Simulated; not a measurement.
Input file:

```yaml
crystal:
  lattice:
    - [3.4135078676, 0.0, 0.0]
    - [0.3483379192, 3.3956879504, 0.0]
    - [0.0, 0.0, 25.861735772]
  atoms:
    - { symbol: Sn, position: [0.5, 0.5, 0.3286709011] }
    - { symbol: Sn, position: [0.0, 0.0, 0.4171121904] }
    - { symbol: Sn, position: [0.5, 0.5, 0.5111548528] }
    - { symbol: Sn, position: [0.0, 0.0, 0.5944038012] }
    - { symbol: Pt, position: [0.3333333333, 0.3333333333, 0.6786982206] }
basis:
  ecutwfc: 420
kpoints:
  mp_grid: { grid: [9, 9, 1] }
hamiltonian:
  xc: pbesol
scf:
  occupations: { method: gaussian, width: 0.1 }
output:
  forces: true
  eigenvalues: true
relax:
  adjacent_minimum: "off"
  f_tol: 0.03
  max_steps: 70
  constraints: [{ sites: [0, 1] }]
efield:
  axis: 3
  dipole_correction: true
  ramp_width: 0.04
```

Launched with
```bash
dft run input.yaml --threads 1 --pin off --max-ram 2560MiB --backend cpu --events-out ev --progress --plain --runs-dir out
```

The calculation used an electronic-structure code, DFT PBEsol, scalar-relativistic, plane waves, PAW.

From the run's log, abridged:

```
Pseudopotentials: kind: paw
Pseudopotential: Sn, paw, valence charge 14, recommended cutoff 420 eV (normal)
Pseudopotential: Pt, paw, valence charge 18, recommended cutoff 420 eV (normal)
Functional definition: PBEsol
Crystal: 5 atoms, lattice volume = 299.769 Å³
Basis set: ecut = 420 eV, 5917 PW (Γ), exchange–correlation on 48×48×360 points (8 copies of the dense FFT grid, shifted against one another)
Bands: 45, of which v1, the nominal top of the filled ones, is band 37 counted from 1 (36 counted from 0)
Symmetry: 2 space group operations
Space group: Cm (ITA 8), of the structure as read, at distance tolerance 6.7e-5 Å
k-points: 25 of 81 (time reversal used)
Initial density: superposition of atomic densities (neutral atoms: chi_scale 0, normalization atom), corrected by the library's trained network
Initial wavefunctions: pseudopotential atomic-orbital guess
Functional: x = pbesol(κ = 0.804, μ = 0.12345679), c = pbesol(β = 0.046)
SCF iter   1: F=—  HF=-36180.339965 eV  |F-HF|=—  |Δ(HF+E_count)|=         —  Δρ=2.54e-3  dr2=3.46e-2  ethr=1.77e-3  p=-0.059 e·Å  D=-3.59e-2 V/Å  ΔV_dip=0.93 eV  dr2_dipole=6.67e-3  V_vac-E_F(+/−)=5.02/4.10 eV  ⟨swp⟩=8.0  Hψ=4743  notcnv=0
efield: sawtooth ramp at fractional position 0.9837 (placed from the atoms, in the widest stretch of the axis that holds none; the zero of the levels goes with the place), width 0.0400; the density the first Hamiltonian is built on has a dipole p = -0.059 e·Å; the dipole correction subtracts the counter field D = -3.59e-2 V/Å, which shifts the + side's vacuum level by +0.93 eV against the − side's; the planar-averaged density in the ramp window peaks in size at 1.4e-5 e/Å³
SCF iter   2: F=—  HF=-36180.338307 eV  |F-HF|=—  |Δ(HF+E_count)|=   1.66e-3  Δρ=1.68e-3  dr2=1.17e-2  ethr=4.67e-5  p=-0.072 e·Å  D=-4.37e-2 V/Å  ΔV_dip=1.13 eV  dr2_dipole=1.20e-3  V_vac-E_F(+/−)=5.19/4.06 eV  ⟨swp⟩=2.0  Hψ=2241  notcnv=0  defer=39
SCF iter   3: F=—  HF=-36180.335870 eV  |F-HF|=—  |Δ(HF+E_count)|=   2.44e-3  Δρ=5.38e-4  dr2=2.16e-3  ethr=1.58e-5  p=-0.071 e·Å  D=-4.29e-2 V/Å  ΔV_dip=1.11 eV  dr2_dipole=1.64e-4  V_vac-E_F(+/−)=5.15/4.04 eV  ⟨swp⟩=2.3  Hψ=1957  notcnv=0  defer=39
SCF iter   4: F=—  HF=-36180.335696 eV  |F-HF|=—  |Δ(HF+E_count)|=   1.75e-4  Δρ=1.22e-4  dr2=6.35e-5  ethr=2.93e-6  p=-0.073 e·Å  D=-4.42e-2 V/Å  ΔV_dip=1.14 eV  dr2_dipole=1.74e-6  V_vac-E_F(+/−)=5.17/4.03 eV  ⟨swp⟩=2.0  Hψ=1250  notcnv=0  defer=38
SCF iter   5: F=-36180.335676 eV  HF=-36180.335682 eV  |F-HF|=6.63e-6  |Δ(HF+E_count)|=   1.33e-5  Δρ=3.16e-5  dr2=1.10e-5  ethr=8.59e-8  p=-0.074 e·Å  D=-4.47e-2 V/Å  ΔV_dip=1.15 eV  dr2_dipole=2.28e-6  V_vac-E_F(+/−)=5.17/4.02 eV  ⟨swp⟩=2.6  Hψ=1934  notcnv=0  defer=37
SCF iter   6: F=-36180.335680 eV  HF=-36180.335682 eV  |F-HF|=2.80e-6  |Δ(HF+E_count)|=   2.24e-7  Δρ=1.78e-5  dr2=3.36e-6  ethr=1.49e-8  p=-0.074 e·Å  D=-4.49e-2 V/Å  ΔV_dip=1.16 eV  dr2_dipole=8.02e-7  V_vac-E_F(+/−)=5.17/4.01 eV  ⟨swp⟩=10.8  Hψ=4964  notcnv=0
SCF 1 converged in 6 iterations: F = -36180.335680 eV  dr2 = 3.36e-6
relax step   1: F+E_penalty+E_count = -36180.33567968 eV  Δ(F+E_penalty+E_count) = +0.000e0 eV  max|allowed force component| = 2.165e0 eV/Å  Δτ_max = 0.0000 Å  (6 SCF iters, dr2 threshold 2.25e-5 eV, accepted)
Initial density: handed on by an earlier stage of this run
Initial wavefunctions: those handed on with the density
SCF iter   1: F=—  HF=-36180.993926 eV  |F-HF|=—  |Δ(HF+E_count)|=         —  Δρ=7.04e-3  dr2=3.54e-1  ethr=4.80e-4  p=-0.074 e·Å  D=-4.49e-2 V/Å  ΔV_dip=1.16 eV  dr2_dipole=1.05e-1  V_vac-E_F(+/−)=5.13/3.97 eV  ⟨swp⟩=1.0  Hψ=4381  notcnv=0  defer=55
efield: sawtooth ramp at fractional position 0.9837 (handed on by an earlier solve), width 0.0400; the density the first Hamiltonian is built on has a dipole p = -0.074 e·Å; the dipole correction subtracts the counter field D = -4.49e-2 V/Å, which shifts the + side's vacuum level by +1.16 eV against the − side's; the planar-averaged density in the ramp window peaks in size at 1.1e-6 e/Å³
SCF iter   2: F=—  HF=-36180.979589 eV  |F-HF|=—  |Δ(HF+E_count)|=   1.43e-2  Δρ=4.20e-3  dr2=1.02e-1  ethr=4.79e-4  p=-0.054 e·Å  D=-3.29e-2 V/Å  ΔV_dip=0.85 eV  dr2_dipole=5.79e-3  V_vac-E_F(+/−)=4.85/4.00 eV  ⟨swp⟩=2.1  Hψ=1516  notcnv=0  defer=55
SCF iter   3: F=—  HF=-36180.962389 eV  |F-HF|=—  |Δ(HF+E_count)|=   1.72e-2  Δρ=1.19e-3  dr2=1.20e-2  ethr=1.37e-4  p=-0.064 e·Å  D=-3.87e-2 V/Å  ΔV_dip=1.00 eV  dr2_dipole=2.03e-3  V_vac-E_F(+/−)=4.99/3.99 eV  ⟨swp⟩=2.0  Hψ=2263  notcnv=0  defer=59
SCF iter   4: F=—  HF=-36180.960318 eV  |F-HF|=—  |Δ(HF+E_count)|=   2.07e-3  Δρ=2.58e-4  dr2=3.95e-4  ethr=1.61e-5  p=-0.061 e·Å  D=-3.70e-2 V/Å  ΔV_dip=0.96 eV  dr2_dipole=1.03e-4  V_vac-E_F(+/−)=4.95/3.99 eV  ⟨swp⟩=2.0  Hψ=1555  notcnv=0  defer=59
SCF iter   5: F=-36180.960275 eV  HF=-36180.960304 eV  |F-HF|=2.89e-5  |Δ(HF+E_count)|=   1.37e-5  Δρ=7.54e-5  dr2=4.21e-5  ethr=1.35e-7  p=-0.061 e·Å  D=-3.70e-2 V/Å  ΔV_dip=0.96 eV  dr2_dipole=9.45e-6  V_vac-E_F(+/−)=4.95/3.99 eV  ⟨swp⟩=11.8  Hψ=6069  notcnv=0
SCF 2 converged in 5 iterations: F = -36180.960275 eV  dr2 = 4.21e-5
relax step   2: F+E_penalty+E_count = -36180.96027545 eV  Δ(F+E_penalty+E_count) = -6.246e-1 eV  max|allowed force component| = 1.182e0 eV/Å  Δτ_max = 0.1946 Å  (5 SCF iters, dr2 threshold 1.00e-4 eV, accepted)
SCF iter   1: F=—  HF=-36181.439911 eV  |F-HF|=—  |Δ(HF+E_count)|=         —  Δρ=6.48e-3  dr2=2.29e-1  ethr=3.09e-4  p=-0.061 e·Å  D=-3.70e-2 V/Å  ΔV_dip=0.96 eV  dr2_dipole=5.15e-2  V_vac-E_F(+/−)=4.92/3.97 eV  ⟨swp⟩=1.2  Hψ=4319  notcnv=0  defer=59
efield: sawtooth ramp at fractional position 0.9837 (handed on by an earlier solve), width 0.0400; the density the first Hamiltonian is built on has a dipole p = -0.061 e·Å; the dipole correction subtracts the counter field D = -3.70e-2 V/Å, which shifts the + side's vacuum level by +0.96 eV against the − side's; the planar-averaged density in the ramp window peaks in size at 1.4e-6 e/Å³
SCF iter   2: F=—  HF=-36181.423306 eV  |F-HF|=—  |Δ(HF+E_count)|=   1.66e-2  Δρ=3.50e-3  dr2=5.46e-2  ethr=3.09e-4  p=-0.061 e·Å  D=-3.67e-2 V/Å  ΔV_dip=0.95 eV  dr2_dipole=1.41e-3  V_vac-E_F(+/−)=4.95/4.00 eV  ⟨swp⟩=2.0  Hψ=2101  notcnv=0  defer=59
SCF iter   3: F=—  HF=-36181.413509 eV  |F-HF|=—  |Δ(HF+E_count)|=   9.80e-3  Δρ=1.26e-3  dr2=7.80e-3  ethr=7.38e-5  p=-0.059 e·Å  D=-3.56e-2 V/Å  ΔV_dip=0.92 eV  dr2_dipole=1.07e-3  V_vac-E_F(+/−)=4.93/4.01 eV  ⟨swp⟩=2.0  Hψ=2172  notcnv=0  defer=59
SCF iter   4: F=—  HF=-36181.412024 eV  |F-HF|=—  |Δ(HF+E_count)|=   1.48e-3  Δρ=2.31e-4  dr2=4.31e-4  ethr=1.05e-5  p=-0.059 e·Å  D=-3.55e-2 V/Å  ΔV_dip=0.92 eV  dr2_dipole=1.23e-4  V_vac-E_F(+/−)=4.94/4.02 eV  ⟨swp⟩=2.0  Hψ=1634  notcnv=0  defer=59
SCF iter   5: F=-36181.411926 eV  HF=-36181.411996 eV  |F-HF|=7.01e-5  |Δ(HF+E_count)|=   2.81e-5  Δρ=6.44e-5  dr2=5.68e-5  ethr=1.18e-7  p=-0.059 e·Å  D=-3.57e-2 V/Å  ΔV_dip=0.92 eV  dr2_dipole=2.68e-5  V_vac-E_F(+/−)=4.95/4.02 eV  ⟨swp⟩=12.2  Hψ=5926  notcnv=0
SCF 3 converged in 5 iterations: F = -36181.411926 eV  dr2 = 5.68e-5
relax step   3: F+E_penalty+E_count = -36181.41192627 eV  Δ(F+E_penalty+E_count) = -4.517e-1 eV  max|allowed force component| = 8.077e-1 eV/Å  Δτ_max = 0.1951 Å  (5 SCF iters, dr2 threshold 8.73e-5 eV, accepted)
   ...
SCF 6 converged in 6 iterations: F = -36181.873979 eV  dr2 = 4.36e-6
relax step   6: F+E_penalty+E_count = -36181.87397866 eV  Δ(F+E_penalty+E_count) = -3.672e-2 eV  max|allowed force component| = 8.290e-2 eV/Å  Δτ_max = 0.1909 Å  (6 SCF iters, dr2 threshold 1.41e-5 eV, accepted)
SCF iter   1: F=—  HF=-36181.920237 eV  |F-HF|=—  |Δ(HF+E_count)|=         —  Δρ=6.76e-3  dr2=2.48e-1  ethr=3.35e-4  p=-0.062 e·Å  D=-3.72e-2 V/Å  ΔV_dip=0.96 eV  dr2_dipole=4.97e-2  V_vac-E_F(+/−)=4.95/3.99 eV  ⟨swp⟩=1.7  Hψ=4327  notcnv=0  defer=52
efield: sawtooth ramp at fractional position 0.9837 (handed on by an earlier solve), width 0.0400; the density the first Hamiltonian is built on has a dipole p = -0.062 e·Å; the dipole correction subtracts the counter field D = -3.72e-2 V/Å, which shifts the + side's vacuum level by +0.96 eV against the − side's; the planar-averaged density in the ramp window peaks in size at 1.1e-6 e/Å³
SCF iter   2: F=—  HF=-36181.899003 eV  |F-HF|=—  |Δ(HF+E_count)|=   2.12e-2  Δρ=2.87e-3  dr2=3.00e-2  ethr=3.34e-4  p=-0.064 e·Å  D=-3.85e-2 V/Å  ΔV_dip=0.99 eV  dr2_dipole=2.02e-3  V_vac-E_F(+/−)=4.99/4.00 eV  ⟨swp⟩=2.0  Hψ=1443  notcnv=0  defer=52
SCF iter   3: F=—  HF=-36181.893880 eV  |F-HF|=—  |Δ(HF+E_count)|=   5.12e-3  Δρ=1.35e-3  dr2=7.20e-3  ethr=4.05e-5  p=-0.056 e·Å  D=-3.41e-2 V/Å  ΔV_dip=0.88 eV  dr2_dipole=1.83e-8  V_vac-E_F(+/−)=4.88/4.00 eV  ⟨swp⟩=2.1  Hψ=2227  notcnv=0  defer=51
SCF iter   4: F=—  HF=-36181.892248 eV  |F-HF|=—  |Δ(HF+E_count)|=   1.63e-3  Δρ=2.75e-4  dr2=3.96e-4  ethr=9.72e-6  p=-0.059 e·Å  D=-3.56e-2 V/Å  ΔV_dip=0.92 eV  dr2_dipole=2.12e-5  V_vac-E_F(+/−)=4.92/4.00 eV  ⟨swp⟩=2.0  Hψ=1788  notcnv=0  defer=51
SCF iter   5: F=—  HF=-36181.892181 eV  |F-HF|=—  |Δ(HF+E_count)|=   6.73e-5  Δρ=6.02e-5  dr2=2.11e-5  ethr=5.36e-7  p=-0.059 e·Å  D=-3.57e-2 V/Å  ΔV_dip=0.92 eV  dr2_dipole=1.14e-7  V_vac-E_F(+/−)=4.92/4.00 eV  ⟨swp⟩=2.2  Hψ=1515  notcnv=0  defer=51
SCF iter   6: F=—  HF=-36181.892224 eV  |F-HF|=—  |Δ(HF+E_count)|=   4.31e-5  Δρ=1.67e-5  dr2=1.13e-6  ethr=2.85e-8  p=-0.059 e·Å  D=-3.58e-2 V/Å  ΔV_dip=0.93 eV  dr2_dipole=2.04e-9  V_vac-E_F(+/−)=4.92/4.00 eV  ⟨swp⟩=2.1  Hψ=1981  notcnv=0  defer=51
SCF iter   7: F=—  HF=-36181.892225 eV  |F-HF|=—  |Δ(HF+E_count)|=   4.95e-7  Δρ=4.81e-6  dr2=1.22e-7  ethr=1.35e-10  p=-0.059 e·Å  D=-3.58e-2 V/Å  ΔV_dip=0.93 eV  dr2_dipole=2.82e-9  V_vac-E_F(+/−)=4.92/4.00 eV  ⟨swp⟩=14.8  Hψ=5742  notcnv=0
SCF iter   8: F=-36181.892225 eV  HF=-36181.892225 eV  |F-HF|=6.96e-9  |Δ(HF+E_count)|=   7.66e-8  Δρ=1.30e-6  dr2=1.10e-8  ethr=1.35e-10  p=-0.059 e·Å  D=-3.58e-2 V/Å  ΔV_dip=0.93 eV  dr2_dipole=3.27e-9  V_vac-E_F(+/−)=4.93/4.00 eV  ⟨swp⟩=6.6  Hψ=3885  notcnv=0
SCF iter   9: F=-36181.892225 eV  HF=-36181.892225 eV  |F-HF|=1.42e-9  |Δ(HF+E_count)|=   1.44e-8  Δρ=3.87e-7  dr2=1.02e-9  ethr=1.48e-11  p=-0.059 e·Å  D=-3.58e-2 V/Å  ΔV_dip=0.93 eV  dr2_dipole=1.78e-10  V_vac-E_F(+/−)=4.93/4.00 eV  ⟨swp⟩=3.2  Hψ=3371  notcnv=0
SCF 7 converged in 9 iterations: F = -36181.892225 eV  dr2 = 1.02e-9
relax step   7: F+E_penalty+E_count = -36181.89222478 eV  Δ(F+E_penalty+E_count) = -1.825e-2 eV  max|allowed force component| = 2.630e-2 eV/Å  Δτ_max = 0.2000 Å  (9 SCF iters, accepted)
SCF iter   1: F=—  HF=-36181.911621 eV  |F-HF|=—  |Δ(HF+E_count)|=         —  Δρ=5.62e-3  dr2=8.92e-2  ethr=2.66e-3  p=-0.059 e·Å  D=-3.58e-2 V/Å  ΔV_dip=0.93 eV  dr2_dipole=1.31e-2  V_vac-E_F(+/−)=4.92/3.99 eV  ⟨swp⟩=5.0  Hψ=2855  notcnv=0  defer=44
efield: sawtooth ramp at fractional position 0.9837 (handed on by an earlier solve), width 0.0400; the density the first Hamiltonian is built on has a dipole p = -0.059 e·Å; the dipole correction subtracts the counter field D = -3.58e-2 V/Å, which shifts the + side's vacuum level by +0.93 eV against the − side's; the planar-averaged density in the ramp window peaks in size at 1.1e-6 e/Å³
SCF iter   2: F=—  HF=-36181.898551 eV  |F-HF|=—  |Δ(HF+E_count)|=   1.31e-2  Δρ=1.84e-3  dr2=1.25e-2  ethr=1.21e-4  p=-0.060 e·Å  D=-3.63e-2 V/Å  ΔV_dip=0.94 eV  dr2_dipole=7.25e-5  V_vac-E_F(+/−)=4.94/4.00 eV  ⟨swp⟩=2.2  Hψ=2237  notcnv=0  defer=55
SCF iter   3: F=—  HF=-36181.895958 eV  |F-HF|=—  |Δ(HF+E_count)|=   2.59e-3  Δρ=8.59e-4  dr2=3.13e-3  ethr=1.69e-5  p=-0.056 e·Å  D=-3.39e-2 V/Å  ΔV_dip=0.88 eV  dr2_dipole=3.13e-5  V_vac-E_F(+/−)=4.88/4.00 eV  ⟨swp⟩=2.2  Hψ=1982  notcnv=0  defer=55
SCF iter   4: F=—  HF=-36181.895084 eV  |F-HF|=—  |Δ(HF+E_count)|=   8.73e-4  Δρ=1.59e-4  dr2=1.13e-4  ethr=4.22e-6  p=-0.058 e·Å  D=-3.49e-2 V/Å  ΔV_dip=0.90 eV  dr2_dipole=5.18e-7  V_vac-E_F(+/−)=4.90/4.00 eV  ⟨swp⟩=2.0  Hψ=1949  notcnv=0  defer=55
SCF iter   5: F=—  HF=-36181.895054 eV  |F-HF|=—  |Δ(HF+E_count)|=   3.00e-5  Δρ=4.25e-5  dr2=1.10e-5  ethr=1.52e-7  p=-0.058 e·Å  D=-3.50e-2 V/Å  ΔV_dip=0.90 eV  dr2_dipole=2.54e-7  V_vac-E_F(+/−)=4.90/4.00 eV  ⟨swp⟩=2.5  Hψ=1985  notcnv=0  defer=55
SCF iter   6: F=—  HF=-36181.895099 eV  |F-HF|=—  |Δ(HF+E_count)|=   4.47e-5  Δρ=1.18e-5  dr2=5.48e-7  ethr=1.49e-8  p=-0.058 e·Å  D=-3.51e-2 V/Å  ΔV_dip=0.91 eV  dr2_dipole=6.89e-9  V_vac-E_F(+/−)=4.90/4.00 eV  ⟨swp⟩=2.1  Hψ=1895  notcnv=0  defer=55
SCF iter   7: F=-36181.895099 eV  HF=-36181.895099 eV  |F-HF|=3.28e-8  |Δ(HF+E_count)|=   1.59e-7  Δρ=3.45e-6  dr2=3.88e-8  ethr=1.35e-10  p=-0.058 e·Å  D=-3.51e-2 V/Å  ΔV_dip=0.91 eV  dr2_dipole=2.52e-9  V_vac-E_F(+/−)=4.91/4.00 eV  ⟨swp⟩=15.0  Hψ=5680  notcnv=0
SCF iter   8: F=-36181.895099 eV  HF=-36181.895099 eV  |F-HF|=6.08e-9  |Δ(HF+E_count)|=   4.31e-8  Δρ=8.54e-7  dr2=2.27e-9  ethr=5.24e-11  p=-0.058 e·Å  D=-3.51e-2 V/Å  ΔV_dip=0.91 eV  dr2_dipole=4.63e-10  V_vac-E_F(+/−)=4.91/4.00 eV  ⟨swp⟩=3.6  Hψ=3998  notcnv=0
SCF iter   9: F=-36181.895099 eV  HF=-36181.895099 eV  |F-HF|=4.07e-10  |Δ(HF+E_count)|=   6.96e-9  Δρ=1.89e-7  dr2=1.60e-10  ethr=3.07e-12  p=-0.058 e·Å  D=-3.51e-2 V/Å  ΔV_dip=0.91 eV  dr2_dipole=3.24e-11  V_vac-E_F(+/−)=4.91/4.00 eV  ⟨swp⟩=2.4  Hψ=3025  notcnv=0
SCF 8 converged in 9 iterations: F = -36181.895099 eV  dr2 = 1.60e-10
relax step   8: F+E_penalty+E_count = -36181.89509931 eV  Δ(F+E_penalty+E_count) = -2.875e-3 eV  max|allowed force component| = 3.892e-2 eV/Å  Δτ_max = 0.1774 Å  (9 SCF iters, accepted)
SCF iter   1: F=—  HF=-36181.898415 eV  |F-HF|=—  |Δ(HF+E_count)|=         —  Δρ=1.56e-3  dr2=1.50e-2  ethr=1.30e-4  p=-0.058 e·Å  D=-3.51e-2 V/Å  ΔV_dip=0.91 eV  dr2_dipole=1.80e-3  V_vac-E_F(+/−)=4.91/4.00 eV  ⟨swp⟩=4.2  Hψ=2737  notcnv=0  defer=55
efield: sawtooth ramp at fractional position 0.9837 (handed on by an earlier solve), width 0.0400; the density the first Hamiltonian is built on has a dipole p = -0.058 e·Å; the dipole correction subtracts the counter field D = -3.51e-2 V/Å, which shifts the + side's vacuum level by +0.91 eV against the − side's; the planar-averaged density in the ramp window peaks in size at 1.2e-6 e/Å³
SCF iter   2: F=—  HF=-36181.897162 eV  |F-HF|=—  |Δ(HF+E_count)|=   1.25e-3  Δρ=8.43e-4  dr2=3.25e-3  ethr=2.02e-5  p=-0.057 e·Å  D=-3.45e-2 V/Å  ΔV_dip=0.89 eV  dr2_dipole=4.59e-4  V_vac-E_F(+/−)=4.90/4.00 eV  ⟨swp⟩=2.0  Hψ=1621  notcnv=0  defer=54
SCF iter   3: F=—  HF=-36181.896624 eV  |F-HF|=—  |Δ(HF+E_count)|=   5.38e-4  Δρ=3.33e-4  dr2=6.53e-4  ethr=4.39e-6  p=-0.060 e·Å  D=-3.60e-2 V/Å  ΔV_dip=0.93 eV  dr2_dipole=6.27e-5  V_vac-E_F(+/−)=4.93/4.00 eV  ⟨swp⟩=2.0  Hψ=1980  notcnv=0  defer=54
SCF iter   4: F=—  HF=-36181.896521 eV  |F-HF|=—  |Δ(HF+E_count)|=   1.03e-4  Δρ=5.01e-5  dr2=3.86e-5  ethr=8.83e-7  p=-0.059 e·Å  D=-3.56e-2 V/Å  ΔV_dip=0.92 eV  dr2_dipole=1.63e-5  V_vac-E_F(+/−)=4.92/4.00 eV  ⟨swp⟩=2.0  Hψ=1316  notcnv=0  defer=54
SCF iter   5: F=—  HF=-36181.896559 eV  |F-HF|=—  |Δ(HF+E_count)|=   3.78e-5  Δρ=1.95e-5  dr2=4.88e-6  ethr=5.22e-8  p=-0.059 e·Å  D=-3.57e-2 V/Å  ΔV_dip=0.92 eV  dr2_dipole=1.18e-7  V_vac-E_F(+/−)=4.92/4.00 eV  ⟨swp⟩=2.1  Hψ=1400  notcnv=0  defer=54
SCF iter   6: F=—  HF=-36181.896559 eV  |F-HF|=—  |Δ(HF+E_count)|=   3.18e-7  Δρ=4.41e-6  dr2=1.78e-7  ethr=6.60e-9  p=-0.059 e·Å  D=-3.57e-2 V/Å  ΔV_dip=0.92 eV  dr2_dipole=2.36e-8  V_vac-E_F(+/−)=4.92/4.00 eV  ⟨swp⟩=2.0  Hψ=1359  notcnv=0  defer=54
SCF iter   7: F=-36181.896559 eV  HF=-36181.896559 eV  |F-HF|=2.56e-8  |Δ(HF+E_count)|=   4.68e-8  Δρ=1.50e-6  dr2=3.50e-8  ethr=1.35e-10  p=-0.059 e·Å  D=-3.57e-2 V/Å  ΔV_dip=0.92 eV  dr2_dipole=5.73e-9  V_vac-E_F(+/−)=4.92/4.00 eV  ⟨swp⟩=12.4  Hψ=5085  notcnv=0
SCF 9 converged in 7 iterations: F = -36181.896559 eV  dr2 = 3.50e-8
relax step   9: F+E_penalty+E_count = -36181.89655884 eV  Δ(F+E_penalty+E_count) = -1.460e-3 eV  max|allowed force component| = 1.129e-2 eV/Å  Δτ_max = 0.0546 Å  (7 SCF iters, accepted)
SCF converged after 7 iterations
Free energy (F): -36181.896559 eV
Harris-Foulkes:  -36181.896559 eV  (|F-HF|=2.56e-8)
Internal energy: -36181.880546 eV  (E = F + TS)
E sigma→0 (E₀):  -36181.888553 eV
Entropy (-TS):   -0.016012 eV (-3.202 meV/atom)
Fermi energy:    2.431443 eV
Dipole field:    D = -0.035788 V/Å  (p = -0.059287 e·Å, saw-weighted, corrected)
Work function:   Φ+ = 4.9202 eV   Φ− = 3.9947 eV
Levels:          The Fermi level and band energies are counted from a zero that moves with the ramp; work functions are not
--- Per-component energies (eV) ---
  E_band       = -1294.355904
  E_kinetic    = 1386.999861
  E_local      = -71512.038813  (includes V_loc(G=0)·N_el)
  E_nonlocal   = 82.222099
  E_hartree    = 35571.639434
  E_xc         = -1777.294189
  E_vxc        = -689.426511  (∫ρ·V_xc dr)
  E_paw        = -25574.122690  (= ΣΔE_a)
  E_vpaw       = -1705.530277  (= ΣTr[D̂ρ^β])
  E_aug_tail   = 0.000188  (compensation charges beyond the density's cutoff)
  E_efield     = 0.001061  (sawtooth field / dipole correction)
  E_vefield    = 0.166499  (∫n·V_field dr)
  E_ewald      = 25639.286164
  E_core_change = 1.426340  (= ΣΔE_core)
  E_smearing   = -0.016012  (= −TS)
--- Forces (eV/Å), atoms counted from 1 ---
  atom   1  Sn    -0.00196984    -0.00177810     0.33044826
  atom   2  Sn    -0.00224834    -0.00202950    -0.32752383
  atom   3  Sn     0.00258976     0.00233769     0.00465179
  atom   4  Sn    -0.00139889    -0.00126273     0.00375887
  atom   5  Pt     0.00302525     0.00273079    -0.01129335
--- Band table (eV; the first three rows and the last of 25) ---
  k-point 0: bands = ["-95.4609", "-49.8251", "-49.6921", "-49.5743", "-19.2265", "-19.1871", "-19.1832", "-19.1776", "-19.1324", "-19.1272", "-19.1250", "-19.0985", "-19.0942", "-19.0749", "-19.0623", "-19.0560", "-19.0264", "-19.0023", "-18.9942", "-18.9629", "-18.9601", "-18.9372", "-18.9072", "-18.8998", "-8.7891", "-7.9675", "-6.3572", "-4.2768", "-1.6607", "-1.3684", "-0.5093", "0.0664", "0.1486", "0.5410", "1.7081", "4.2207", "4.2809", "4.9006", "5.4391", "5.8311", "5.9644", "6.5561", "7.1133", "7.3353", "7.3879"]
  k-point 1: bands = ["-95.4609", "-49.8262", "-49.6935", "-49.5740", "-19.2157", "-19.1811", "-19.1763", "-19.1732", "-19.1313", "-19.1283", "-19.1172", "-19.1070", "-19.0882", "-19.0760", "-19.0641", "-19.0440", "-19.0293", "-19.0047", "-18.9964", "-18.9700", "-18.9561", "-18.9358", "-18.9127", "-18.9051", "-8.6203", "-7.7984", "-6.1906", "-4.1302", "-1.5553", "-1.3559", "-0.5980", "-0.0957", "0.1530", "0.6180", "1.7432", "3.0881", "3.7793", "4.7368", "4.8040", "5.4809", "5.8370", "6.3448", "6.8720", "7.3413", "7.3910"]
  k-point 2: bands = ["-95.4607", "-49.8293", "-49.6967", "-49.5734", "-19.1986", "-19.1756", "-19.1559", "-19.1544", "-19.1376", "-19.1288", "-19.1130", "-19.0976", "-19.0883", "-19.0768", "-19.0637", "-19.0302", "-19.0203", "-19.0129", "-19.0009", "-18.9766", "-18.9561", "-18.9379", "-18.9202", "-18.9101", "-8.1168", "-7.2959", "-5.7069", "-3.7491", "-1.7777", "-1.1368", "-0.7219", "-0.3053", "0.1644", "0.6255", "0.8326", "1.6837", "2.8097", "3.4404", "4.9284", "5.2144", "5.3311", "6.2603", "6.7795", "7.4469", "7.6118"]
  k-point 24: bands = ["-95.4601", "-49.8425", "-49.7142", "-49.5709", "-19.2313", "-19.2057", "-19.1765", "-19.1614", "-19.1365", "-19.1344", "-19.1217", "-19.0973", "-19.0273", "-19.0262", "-19.0099", "-19.0095", "-18.9850", "-18.9807", "-18.9799", "-18.9614", "-18.9356", "-18.9245", "-18.8657", "-18.8464", "-4.7180", "-3.2656", "-2.9507", "-2.5544", "-2.3839", "-2.0176", "-1.0463", "-0.2472", "0.3827", "0.4194", "0.6126", "0.7900", "1.3597", "1.6120", "1.9832", "2.8887", "3.1309", "3.2056", "4.2070", "4.3524", "4.6397"]
--- Relaxed structure (9 steps of the walk, 9 accepted, 0 SCFs on fresh bases) ---
  F+E_penalty+E_count = -36181.89655884 eV   max|allowed force component| = 1.129e-2 eV/Å
  atoms:
    - { symbol: Sn, position: [0.5, 0.50000000, 0.3286709011] }
    - { symbol: Sn, position: [0.0, 0.0, 0.41711219] }
    - { symbol: Sn, position: [0.49607160, 0.49607160, 0.50832575] }
    - { symbol: Sn, position: [-0.00418138, -0.00418138, 0.59648672] }
    - { symbol: Pt, position: [0.49543793, 0.49543793, 0.64121786] }
```

The relaxation met its thresholds.

It took 5 min on 1 thread of Intel(R) Xeon(R) Platinum 8259CL CPU @ 2.50GHz (Skylake/Cascade Lake) (shared host), peak memory 0.66 GiB.

Spin–orbit coupling is left out, which can shift energies with elements as heavy as these.